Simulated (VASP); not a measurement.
# Ga2AsP (R3m) in VASP: further runs, part 2 of 2

VASP 6.6.1.

### 3 Single point, PBEsol

The input, INCAR:

```
PREC = Normal ; ENCUT = 460
EDIFF = 1E-6 ; ISMEAR = 0
SIGMA = 0.1 ; LREAL = False
LASPH = True ; NELM = 100
ALGO = Normal ; ISIF = 2
LWAVE = False ; LCHARG = False
GGA = PS ; ADDGRID = False
```

The input, KPOINTS:

```
regular mesh
0
Gamma
  6 6 6
```

The input, POSCAR:

```
Ga2AsP
1.0
    1.9651094380      1.1345564630      6.4172648725
   -1.9651094380      1.1345564630      6.4172648725
    0.0000000000     -2.2691129260      6.4172648725
As Ga P
1 2 1
Direct
    0.8750665300      0.8750665300      0.8750665300
    0.4975089600      0.4975089600      0.4975089600
    0.0024443000      0.0024443000      0.0024443000
    0.3749802200      0.3749802200      0.3749802200
```

Potentials or basis: VASP PAW PBE potentials, release 64 (As, Ga_d, P).

Command:

```bash
> cat potpaw_PBE.64/As/POTCAR potpaw_PBE.64/Ga_d/POTCAR potpaw_PBE.64/P/POTCAR > POTCAR
> mpirun -np 1 vasp_std > vasp.out
```

OUTCAR:

```text
PREC = Normal
   ENCUT = 460
   EDIFF = 1E-6
   ISMEAR = 0
   LREAL = False
   LASPH = True
   NELM = 100
   ISIF = 2
   GGA = PS

 Found     32 irreducible k-points:

 Following reciprocal coordinates:
            Coordinates               Weight
  0.000000  0.000000  0.000000      1.000000
  0.166667  0.000000 -0.000000      6.000000
  0.333333  0.000000  0.000000      6.000000
  0.500000  0.000000 -0.000000      3.000000
  0.166667  0.166667 -0.000000      6.000000
  0.333333  0.166667 -0.000000     12.000000
   k-points           NKPTS =     32   k-points in BZ     NKDIM =     32   number of bands    NBANDS=     22
   number of dos      NEDOS =    301   number of ions     NIONS =      4
   total plane-waves  NPLWV =  46656
   dimension x,y,z NGX =    36 NGY =   36 NGZ =   36
   dimension x,y,z NGXF=    72 NGYF=   72 NGZF=   72
   ions per type =               1   2   1
   NGX,Y,Z   is equivalent  to a cutoff of   8.79,  8.79,  8.79 a.u.
   NGXF,Y,Z  is equivalent  to a cutoff of  17.59, 17.59, 17.59 a.u.
 SYSTEM =  unknown system
   PREC   = normal    normal or accurate (medium, high low for compatibility)
   ISTART =      0    job   : 0-new  1-cont  2-samecut
   ICHARG =      2    charge: 1-file 2-atom 10-const
   ISPIN  =      1    spin polarized calculation?
   LNONCOLLINEAR =      F non collinear calculations
[... 56 lines left out ...]
 cond. band min:       5.1599840211   @ k =   0.0000   0.0000   0.0000
 fundamental gap:      0.9287474758
 Fermi energy:         4.6875262221

 k-point     1 :       0.0000    0.0000    0.0000
  band No.  band energies     occupation
      1     -10.6406      2.00000
      2     -10.5764      2.00000
      3     -10.5764      2.00000
      4     -10.5050      2.00000
      5     -10.5050      2.00000
      6     -10.4819      2.00000
[... 139 lines left out ...]
     21       8.0844      0.00000
     22       8.5519      0.00000

 [... further k-points ...]

------------------------ aborting loop because EDIFF is reached ----------------------------------------

  FORCE on cell =-STRESS in cart. coord.  units (eV):
  Direction    XX          YY          ZZ          XY          YZ          ZX
  --------------------------------------------------------------------------------------
  -------------------------------------------------------------------------------------
  Total       -0.2040711     -0.2040711     -0.2575962      0.0000000     -0.0000000     -0.0000000
  in kB       -3.8087110     -3.8087110     -4.8076851      0.0000000     -0.0000000     -0.0000000
  external PRESSURE =      -4.1417024 kB  Pullay stress =       0.0000000 kB

 VOLUME and BASIS-vectors are now :
 -----------------------------------------------------------------------------
  energy-cutoff  :      460.00
  volume of cell :       85.84
      direct lattice vectors                 reciprocal lattice vectors
     1.965109438  1.134556463  6.417264872     0.254438756  0.146900284  0.051943209
    -1.965109438  1.134556463  6.417264872    -0.254438756  0.146900284  0.051943209
     0.000000000 -2.269112926  6.417264872     0.000000000 -0.293800568  0.051943209

 POSITION                                       TOTAL-FORCE (eV/Angst)
 -----------------------------------------------------------------------------------
      0.00000      0.00000     16.84660         0.000000      0.000000      0.022459
      0.00000      0.00000      9.57794         0.000000      0.000000     -0.025449
      0.00000      0.00000      0.04706         0.000000     -0.000000      0.023414
      0.00000      0.00000      7.21904         0.000000     -0.000000     -0.020424
 -----------------------------------------------------------------------------------
    total drift:                               -0.000000      0.000000     -0.000144

  FREE ENERGIE OF THE ION-ELECTRON SYSTEM (eV)
  ---------------------------------------------------
  free  energy   TOTEN  =       -18.9528263110 eV

  energy  without entropy=      -18.9528263110  energy(sigma->0) =      -18.95282631
```

OSZICAR:

```text
N       E                     dE             d eps       ncg     rms          rms(c)
DAV:   1     0.219836121715E+03    0.21984E+03   -0.16726E+04  1432   0.217E+03
DAV:   2     0.497459910791E+01   -0.21486E+03   -0.21061E+03  1510   0.438E+02
DAV:   3    -0.187033171984E+02   -0.23678E+02   -0.23488E+02  1698   0.122E+02
DAV:   4    -0.194222724946E+02   -0.71896E+00   -0.71779E+00  1756   0.230E+01
DAV:   5    -0.194392024775E+02   -0.16930E-01   -0.16925E-01  1742   0.302E+00    0.502E+00
DAV:   6    -0.190224824781E+02    0.41672E+00   -0.81168E-01  2002   0.157E+01    0.295E+00
DAV:   7    -0.189559157879E+02    0.66567E-01   -0.33026E-01  1752   0.413E+00    0.105E+00
DAV:   8    -0.189528707632E+02    0.30450E-02   -0.59455E-02  1800   0.359E+00    0.185E-01
DAV:   9    -0.189527044722E+02    0.16629E-03   -0.73511E-03  1814   0.156E+00    0.884E-02
DAV:  10    -0.189527455427E+02   -0.41070E-04   -0.77453E-04  1776   0.321E-01    0.468E-02
DAV:  11    -0.189528325453E+02   -0.87003E-04   -0.20897E-04  1920   0.104E-01    0.159E-02
DAV:  12    -0.189528241756E+02    0.83697E-05   -0.42496E-05  1774   0.787E-02    0.971E-03
DAV:  13    -0.189528262418E+02   -0.20661E-05   -0.79936E-06  1462   0.173E-02    0.217E-03
DAV:  14    -0.189528263110E+02   -0.69225E-07   -0.80239E-07  1142   0.716E-03
   1 F= -.18952826E+02 E0= -.18952826E+02  d E =-.527069E-12
```

stdout:

```text
POSCAR found type information on POSCAR AsGaP
 POSCAR found :  3 types and       4 ions
 scaLAPACK will be used
 -----------------------------------------------------------------------------
|                                                                             |
|                                                                             |
|     You enforced a specific xc type in the INCAR file but a different       |
|     I HOPE YOU KNOW WHAT YOU ARE DOING!                                     |
|                                                                             |
 -----------------------------------------------------------------------------

 LDA part: xc-table for (Slater+PW92), standard interpolation
 POSCAR, INCAR and KPOINTS ok, starting setup
 FFT: planning ... GRIDC
 FFT: planning ... GRID_SOFT
 FFT: planning ... GRID
 WAVECAR not read
 entering main loop
```

Wall time 23 s (1 thread of Intel Xeon 6975P-C (Granite Rapids), shared host); peak memory 0.23 GiB.

These settings aren't checked as converged: the numbers below hold their error.

Results:

- Free energy: -18.9528 eV
- Pressure: -0.4 GPa
- Largest force: 0.025 eV/Å
- Band gap on the k mesh: 0.93 eV, direct

Caveat: the PAW data sets were made with another functional, which shifts forces and pressure a little.

### 4 Single point, PBEsol

INCAR is that of step 3.

KPOINTS is that of step 3.

The input, POSCAR:

```
Ga2AsP
1.0
    1.9651094380      1.1345564630      6.4172648725
   -1.9651094380      1.1345564630      6.4172648725
    0.0000000000     -2.2691129260      6.4172648725
As Ga P
1 2 1
Direct
    0.8878140000      0.8587490000      0.8719230000
    0.5139120000      0.4620610000      0.5269520000
    0.0102050000      0.0016220000      0.0001780000
    0.3712030000      0.3707640000      0.3937200000
```

Command:

```bash
> cat potpaw_PBE.64/As/POTCAR potpaw_PBE.64/Ga_d/POTCAR potpaw_PBE.64/P/POTCAR > POTCAR
> mpirun -np 1 vasp_std > vasp.out
```

Wall time 70 s (1 thread of Intel Xeon 6975P-C (Granite Rapids), shared host); peak memory 0.33 GiB.

These settings aren't checked as converged: the numbers below hold their error.

Results:

```yaml
Free_energy: -18.8183 eV
Pressure: 0.2 GPa
Largest_force: 1.549 eV/Å
Band_gap_on_the_k_mesh: 0.94 eV, direct
```

Caveat: the PAW data sets were made with another functional, which shifts forces and pressure a little.

### 5 Single point, PBEsol

The input, INCAR:

```
PREC = Accurate ; ENCUT = 460
EDIFF = 1E-6 ; ISMEAR = 0
SIGMA = 0.1 ; LREAL = Auto
LASPH = True ; NELM = 100
ALGO = Normal ; ISIF = 2
LWAVE = False ; LCHARG = False
GGA = PS ; ADDGRID = False
```

KPOINTS is that of step 4.

The input, POSCAR:

```
Ga2AsP
1.0
    1.9651094380      1.1345564630      6.4172648725
   -1.9651094380      1.1345564630      6.4172648725
    0.0000000000     -2.2691129260      6.4172648725
As Ga P
1 2 1
Direct
    0.8750665300      0.8750665300      0.8750665300
    0.4975089600      0.4975089600      0.4975089600
    0.0024443000      0.0024443000      0.0024443000
    0.3749802200      0.3749802200      0.3749802200
```

Command:

```bash
> cat potpaw_PBE.64/As/POTCAR potpaw_PBE.64/Ga_d/POTCAR potpaw_PBE.64/P/POTCAR > POTCAR
> mpirun -np 1 vasp_std > vasp.out
```

It took 2.1 min on 1 thread of Intel Xeon 6975P-C (Granite Rapids), shared host; peak memory 0.31 GiB.

The run converged, but some of its settings lie outside the range that counts as converged, so its numbers aren't taken as properties of the crystal.

What came out:

```yaml
Free_energy: -18.9549 eV
Pressure: -0.4 GPa
Largest_force: 0.027 eV/Å
Band_gap_on_the_k_mesh: 0.93 eV, direct
```

Caveat: the PAW data sets were made with another functional, which shifts forces and pressure a little.
